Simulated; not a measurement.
# Does relaxation matter for the field gradients of PbS with Sn replacing Pb?

Start: a supercell of PbS (space group Cmcm) built from a computed structure from the Materials Project (it need not be an observed phase), with all atoms left at the host's positions.

```cif
data_SnPb11S12
_symmetry_space_group_name_H-M 'Amm2'
_symmetry_Int_Tables_number 38
_cell_length_a 8.5586
_cell_length_b 12.4797
_cell_length_c 11.9826
_cell_angle_alpha 90.000
_cell_angle_beta 90.000
_cell_angle_gamma 90.000
loop_
_atom_site_label
_atom_site_type_symbol
_atom_site_symmetry_multiplicity
_atom_site_Wyckoff_symbol
_atom_site_fract_x
_atom_site_fract_y
_atom_site_fract_z
Sn Sn 2 b 0.5000 0.5000 0.7028
Pb2 Pb 2 a 0.0000 0.5000 0.7028
Pb3 Pb 4 e 0.5000 0.6667 0.2028
Pb4 Pb 4 d 0.0000 0.6667 0.2028
Pb7 Pb 4 c 0.7500 0.5000 0.9639
Pb9 Pb 8 f 0.7500 0.6667 0.4639
S13 S 2 b 0.5000 0.5000 0.4785
S14 S 2 a 0.0000 0.5000 0.4785
S15 S 4 e 0.5000 0.6667 0.9785
S16 S 4 d 0.0000 0.6667 0.9785
S19 S 4 c 0.7500 0.5000 0.1881
S21 S 8 f 0.7500 0.6667 0.6881
```

One atom of each set is listed; the run and its k-mesh use a cell of 24 atoms with edges of 8.65, 11.98, 8.56 Å.

Computed with an electronic-structure code: DFT, PBE, plane waves and PAW, scalar-relativistic, 420 eV cutoff, Γ-centred 3×3×2 k-points, Fermi–Dirac smearing 0.01 eV.

The largest force at the start is 0.46 eV/Å. Relaxing the ions at fixed cell moves them by 0.066 Å at most (atom 13, S) and 0.035 Å rms. End positions:

Sn (0.5000, 0.5000, 0.6994)
Pb2 (0.0000, 0.5000, 0.7040)
Pb3 (0.5000, 0.6680, 0.2043)
Pb4 (0.0000, 0.6662, 0.2005)
Pb7 (0.7446, 0.5000, 0.9612)
Pb9 (0.7513, 0.6668, 0.4642)
S13 (0.5000, 0.5000, 0.4841)
S14 (0.0000, 0.5000, 0.4777)
S15 (0.5000, 0.6667, 0.9790)
S16 (0.0000, 0.6677, 0.9751)
S19 (0.7512, 0.5000, 0.1888)
S21 (0.7462, 0.6642, 0.6900)

| site | moved (Å) | first shell before | first shell after | V_zz before (10²¹ V/m²) | η before |
| --- | --- | --- | --- | --- | --- |
| Sn | 0.040 | 5 S at 2.69–2.99 Å | 5 S at 2.58–2.94 Å | -11.91 | 0.06 |
| Pb2 | 0.014 | 5 S at 2.69–2.99 Å | 5 S at 2.71–2.99 Å | -23.2 | 0.07 |
| Pb3 | 0.025 | 5 S at 2.69–2.99 Å | 5 S at 2.70–3.01 Å | -24.1 | 0.09 |
| Pb4 | 0.028 | 5 S at 2.69–2.99 Å | 5 S at 2.70–3.03 Å | -22.9 | 0.09 |
| Pb7 | 0.056 | 5 S at 2.69–2.99 Å | 5 S at 2.73–3.03 Å | -22.7 | 0.08 |
| S13 | 0.066 | 1 Sn at 2.69 Å, 4 Pb at 2.99 Å | 1 Sn at 2.58 Å, 4 Pb at 3.00 Å | 1.66 | 0.33 |
| S14 | 0.010 | 5 Pb at 2.69–2.99 Å | 5 Pb at 2.71–2.98 Å | -0.41 | 0.64 |
| S15 | 0.005 | 5 Pb at 2.69–2.99 Å | 5 Pb at 2.70–3.00 Å | -0.47 | 0.54 |
| S19 | 0.013 | 5 Pb at 2.69–2.99 Å | 5 Pb at 2.73–3.01 Å | -0.34 | 0.12 |
| S21 | 0.050 | 4 Pb at 2.69–2.99 Å, 1 Sn at 2.99 Å | 4 Pb at 2.71–3.03 Å, 1 Sn at 2.94 Å | 0.61 | 0.87 |

Problem. How do the gradients change?

Solution. 

| site | V_zz after | η after | change of V_zz |
| --- | --- | --- | --- |
| Sn | -16.53 | 0.04 | -4.62 |
| Pb2 | -19.77 | 0.16 | +3.43 |
| Pb3 | -22.0 | 0.06 | +2.06 |
| Pb4 | -21.1 | 0.08 | +1.89 |
| Pb7 | -18.35 | 0.09 | +4.30 |
| S13 | 2.00 | 0.32 | +0.34 |
| S14 | -0.10 | 0.26 | +0.31 |
| S15 | -0.31 | 0.18 | +0.16 |
| S19 | 0.27 | 0.32 | – |
| S21 | 0.64 | 0.33 | +0.03 |

The largest change of V_zz along a kept axis is on Sn, from -11.91 to -16.53. In per cent, |V_zz| changes by +39 on Sn, -19 to -8 on Pb, +4 to +21 on S (all sites that start above 0.5). Where |V_zz| stays above 0.1 and the axes keep their order, η moves most on S21, from 0.87 to 0.33. On S15 V_xx and V_yy change places (or their axes turn by over 50°), so the two values of η hide a larger change. On S19 the largest principal value lies along another axis in the second run, so the two V_zz can't be compared directly. The table leaves out 2 of the 12 sites, with |V_zz| up to 22.98; their tensors move by 2.20 at most along any direction. The statements above cover all sites. The host's own positions weren't relaxed first, so part of the change far from the defect can be the host's relaxation.

The defect repeats with the cell of 24 atoms, so it feels its images: sites between two images don't show the values beside a lone defect, and zeros or small values of η there can come from the images' arrangement. Pb and S carry a gradient in the pure host already, so the values there aren't the defect's effect alone. Spin–orbit coupling is left out, which by the program's warning shifts gradients at and beside heavy atoms such as Pb by some per cent, and by up to a factor of two.
Before: The neighbours have not yet relaxed around the defect (largest force 0.46 eV/Å), so a real crystal will differ.
After: The relaxation keeps the site symmetry mm2 of the start, so the impurity can move only along its axis; a start off the site could end lower.

Of two timed runs behind this (inputs of 24 atoms), the shorter took 2.2 min of wall time and the longer 7 min, on one thread of Arm Neoverse V1. Launch command: `dft run input.yaml --threads 1 --pin off --max-ram 3072MiB --backend cpu --events-out ev --progress --plain --runs-dir out`. The machines were shared, and the program was a development build.
